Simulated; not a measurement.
## Gradients around a point defect in LiH with fluorine replacing H

Defect: fluorine replacing H, neutral cell, 54 atoms; a supercell of LiH (rock salt type, Fm-3m) built from a computed structure from the Materials Project (it need not be an observed phase), with all atoms left at the host's positions.

Space group Fm-3m (No. 225); a = 12.0517 Å.

```csv
site,Wyckoff,site symmetry,x,y,z
Li1,32f,.3m,0.3333,0.8333,0.8333
Li2,24e,4m.m,0.5000,0.0000,0.8333
Li6,48h,m.m2,0.8333,0.1667,0.0000
Li27,4a,m-3m,0.0000,0.5000,0.5000
F,4b,m-3m,0.5000,0.0000,0.0000
H29,48i,m.m2,0.6667,0.1667,0.0000
H32,32f,.3m,0.8333,0.1667,0.1667
H42,24e,4m.m,0.0000,0.5000,0.3333
```

One atom of each set is listed; the run and its k-mesh use a cell of 54 atoms with edges of 8.52, 8.52, 8.52 Å.

Level of theory: DFT, PBE, plane waves and PAW, scalar-relativistic, 420 eV cutoff, Γ-centred 3×3×3 k-points, Fermi–Dirac smearing 0.01 eV.

C_Q = eQV_zz/h, which is 24.18 MHz for Q = 1 b and V_zz = 10²¹ V/m²; η = (V_xx − V_yy)/V_zz.

Moments used: Q(7Li) = -40.10 mb; Q(2H) = 2.858 mb. A dash for C_Q marks nuclei without such a moment.

(1) What gradients do the nuclei at and around the defect feel?

Answers

(1) The run is not spin-polarised.

```tsv
site	atoms alike	distance (Å)	to the next image (Å)	V_zz (10²¹ V/m²)	η	C_Q (MHz)
F	1	0.00	8.52	0.00	–	–
Li2	6	2.01	7.24	0.012	0.00	-0.012
H29	12	2.84	5.68	0.011	0.04	0.001
Li1	8	3.48	6.03	<0.005	–	≈0
H42	6	4.02	6.35	<0.005	–	≈0
Li6	12	4.49	4.49	<0.005	–	≈0
H32	8	4.92	4.92	<0.005	–	≈0
Li27	1	6.03	6.03	0.00	–	0
```

In the pure host every site is cubic and has no gradient, so all of these come from the defect and its images; values under about 0.05 can also be numerical noise.

The impurity has 6 Li at 2.01 Å.

The defect repeats with the cell of 54 atoms, so it feels its images. Li6, H32 and Li27 lie about as near to a second image as to the first, so V_zz and η there (zeros too) aren't those beside a lone defect. The neighbours have not yet relaxed around the defect (largest force 0.033 eV/Å), so a real crystal will differ.

The run behind this (54 atoms in its input) took 45 s of wall time on one thread of Arm Neoverse N1. Launch command: `dft run input.yaml --threads 1 --pin off --max-ram 2560MiB --backend cpu --events-out ev --progress --plain --runs-dir out`. The machine was shared with other jobs. The program was a development build.
